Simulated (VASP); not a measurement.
Runs of VASP 6.6.1 on CaTiO3. It takes space group Pm-3m (No. 221, cubic). Conventional cell: a = 3.805 Å, b = 3.805 Å, c = 3.805 Å, α = 90.00°, β = 90.00°, γ = 90.00°. Ca (site symmetry m-3m) has 12 O at 2.69 Å as nearest neighbours. Around Ti (site symmetry m-3m) lie 6 O at 1.90 Å. Around O (site symmetry 4/mmm) lie 2 Ti at 1.90 Å. Measurements of this composition are mostly on another form, of space group No. 62.

```tsv
task	cell	cutoff (eV)	smearing	gap on the mesh (eV)	pressure (GPa)	relaxed volume (Å³/atom)
relaxation of cell and atoms	relaxed	600	gaussian 0.02 eV	1.84	0.0	11.05
relaxation of cell and atoms	relaxed	600	gaussian 0.1 eV	1.84	-0.1	11.05
single point	Pm-3m, 11.02 Å³/atom	520	gaussian 0.1 eV	1.85	0.8	-
single point	Pm-3m, 11.01 Å³/atom	520	gaussian 0.02 eV	1.85	(a)	-
```

Alike in all rows: level LDA; potentials or basis VASP PAW LDA potentials, release 64 (Ca_sv, Ti_sv, O); no spin polarisation; k mesh 6 × 6 × 6.

Question: Estimate the missing entries.

Answer: (a) 0.9.

A k mesh can miss the band edges.

Wall time of the runs with 5 atoms in the input: LDA single point (2 runs), 14 to 16 s each; LDA cell relaxation (2 runs), 47 s to 1.9 min each. They ran on one MPI rank of AMD EPYC 9R45 (Zen 5). The times give a sense of scale, and aren't a controlled comparison. The hosts were shared, so the times are rough.
